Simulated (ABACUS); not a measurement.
Runs of ABACUS 3.10.1 on LaCoO3. Symmetry: R-3c, No. 167, trigonal system. The conventional cell has a = 5.421 Å, b = 5.421 Å, c = 12.985 Å, α = 90.00°, β = 90.00°, γ = 120.00°. La (site symmetry 32) is surrounded by 9 O at 2.43 to 2.69 Å. Co (site symmetry -3) is surrounded by 6 O at 1.92 Å. O (site symmetry 2) has 2 Co at 1.92 Å as nearest neighbours. 

```tsv
level	U	SCF threshold on the density	max SCF steps	mixing share	symmetry key	threshold to restart the mixing	gap on the mesh (eV)	pressure (GPa)	moment (μB)	largest force (eV/Å)
PBE+U	Co d U = 2 eV, La f U = 2 eV	1e-06	120	0.2	-1	0.0005	none	13.5	3.99	-
PBE+U	Co d U = 4 eV, La f U = 4 eV	1e-06	120	0.2	-1	0.0005	0.09	16.0	4.00	-
PBE+U	Co d U = 8 eV, La f U = 8 eV	1e-06	120	0.2	-1	0.0005	0.03	21.8	4.00	0.03
PBE	-	1e-07	100	0.4	1	-	none	9.4	(b)	0.02
PBE+U	Co d U = 6 eV, La f U = 6 eV	1e-06	120	0.2	-1	0.0005	(d)	(a)	4.00	(c)
```

Alike in all rows: task single point; potentials or basis PseudoDojo NC SR 0.4.1 PBE standard, DZP LCAO (the cutoffs set its grid); spin collinear, ferromagnetic start; cell as given; k mesh 3 × 3 × 3; cutoff (eV) 1510; smearing fermi-dirac 0.05 eV; the mesh is coarse, so values aren't converged.

**Question.** Fill in the values left out.

**Answer.** (a) 18.9; (b) 3.56; (c) 0.01; (d) 0.11.

Caveats: all runs use coarse meshes; the atomic orbitals were generated for these runs and aren't a published set; the basis of atomic orbitals isn't converged, which shifts pressures, moduli and gaps; spin-orbit coupling is left out, which moves the levels of the heavy elements (some runs); an odd mesh through Γ misses points on the zone boundary, where band edges often lie (some runs); semilocal functionals often make such compounds metallic where correlation or magnetic order opens a gap, which also shifts bond lengths (some runs).

A k mesh can miss the band edges, and the runs leave out spin-orbit coupling on La.

A gap of «none» marks a metal or a gap under the smearing width.

Wall-clock times with 10 atoms in the input: PBE single point, 2.8 min; PBE+U single point (4 runs), 3.6 to 5.8 min each. They ran on 4 MPI ranks of Intel Xeon Platinum 8375C (Ice Lake). Launch command: `OMP_NUM_THREADS=1 mpirun -np 4 abacus > log`. This isn't a like-for-like benchmark. The hosts were shared with other jobs.
